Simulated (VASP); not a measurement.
MgF2:

```
Mg F
1.0
     3.24485    0.00000    0.00000
     0.00000    1.41536    3.49563
     0.00000   -1.41536    3.49563
Mg F
1 2
Direct
  0.50000 0.98712 0.98712
  0.50000 0.70012 0.70012
  0.00000 0.43776 0.43776
```

The cell comes from a database or a generator and needn't be the stable form of this composition.

| Item | Value |
| --- | --- |
| Program | VASP 6.6.1 |
| Task | single point |
| Functional | PBE |
| Potentials or basis | VASP PAW PBE potentials, release 64 (Mg, F) |
| Cutoff | 520 eV |
| k mesh | 8 × 10 × 10 |
| Occupations | fermi-dirac, width 0.05 eV |
| Spin | no spin polarisation |

On this cell: pressure -0.7 GPa; largest force 0.033 eV/Å; band gap on the k mesh 5.57 eV, indirect (least direct gap 6.12 eV).

The same run follows on a disturbed copy (atoms moved at random, drawn with an rms of 0.05 Å):

```xyz
3
Lattice="3.2449 0.0000 0.0000 0.0000 1.4154 3.4956 0.0000 -1.4154 3.4956" Properties=species:S:1:pos:R:3 pbc="T T T"
Mg    1.6709    0.0499    6.8711
F     1.6084    0.0089    4.8796
F    -0.0188   -0.0146    3.0442
```

Question: What changes?

Answer: The energy moves by +2.7 meV/atom; pressure -0.3 GPa; largest force 0.226 eV/Å; band gap on the k mesh 5.58 eV, indirect (least direct gap 6.11 eV).

Forces on the atoms (eV/Å):
```
Mg  -0.089 -0.168  0.122
F    0.008  0.085 -0.070
F    0.081  0.083 -0.053
```

Stress tensor (GPa, compression positive):
```
-0.26  0.43 -0.07
 0.43 -0.27  0.98
-0.07  0.98 -0.50
```

A k mesh can miss the band edges.

Run times: of two timed runs behind this (PBE single point; inputs of 3 atoms), the shorter took 24 s of wall time and the longer 60 s, on one MPI rank of Intel Xeon 6975P-C (Granite Rapids). Launch command: `mpirun -np 1 vasp_std > vasp.out`. The hosts were shared with other jobs, which can slow a run.
